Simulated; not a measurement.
SrGaGeH: reading a single point

```
H Ge Sr Ga
1.0
     2.11858    3.66950    0.00000
    -2.11858    3.66950    0.00000
     0.00000    0.00000    5.00531
H Ge Sr Ga
1 1 1 1
Direct
  0.66670 0.66660 0.90670
  0.33330 0.33340 0.43520
  0.00000 0.00000 0.00000
  0.66670 0.66660 0.55670
```

The numbers come from plane-wave PAW DFT: r2SCAN, no spin polarisation, 500 eV, 7×7×5 Γ-centred k points, fermi-dirac occupations (width 0.1 eV). Nothing was relaxed.

(1) What is the formation energy?

(2) Which element gives electrons and which takes them?

(3) What do density and ELF say about some of the short contacts?

(4) What does the stress say?

(5) What is the band gap?

(6) Where is the largest force?

Origin: a database entry at a rescaled volume. Caveats: the mesh misses a band edge that the path finds.

Answers

(1) -0.59 eV an atom against the elements' usual phases (free molecules for gases, crystals otherwise, with no correction for O₂ or N₂), so it is bound against them; other compounds may still compete. Relaxing would lower it.

(2) Bader charges in e: Sr +1.43, Ga +0.23, Ge -1.05, H -0.61. In the mean Sr gives up most and Ge takes most.

(3) H–Ga at 1.75 Å: least valence density 0.53 e/Å³ and ELF 0.44 there. Sr–H at 2.49 Å: least valence density 0.14 e/Å³ and ELF 0.08 there, a closed-shell (ionic or weak) contact. Ge–Ga at 2.52 Å: least valence density 0.41 e/Å³ and ELF 0.65 there. Both are smooth PAW fields, read partly inside the augmentation spheres.

(4) The pressure is -0.9 GPa (compression positive), so with the atoms held at these fractions the cell would first shrink.

(5) The gap is 0.87 eV, direct at the points sampled. A semilocal functional usually gives too small a gap.

(6) The largest is on H1: 0.13 eV/Å, components (0.00, 0.00, -0.13). It makes 0° with the line to a nearest neighbour, Ga4 at 1.75 Å, pointing towards it.

The run behind this (4 atoms in its input) took 70 s on one thread (processor not recorded). The program was a development build.
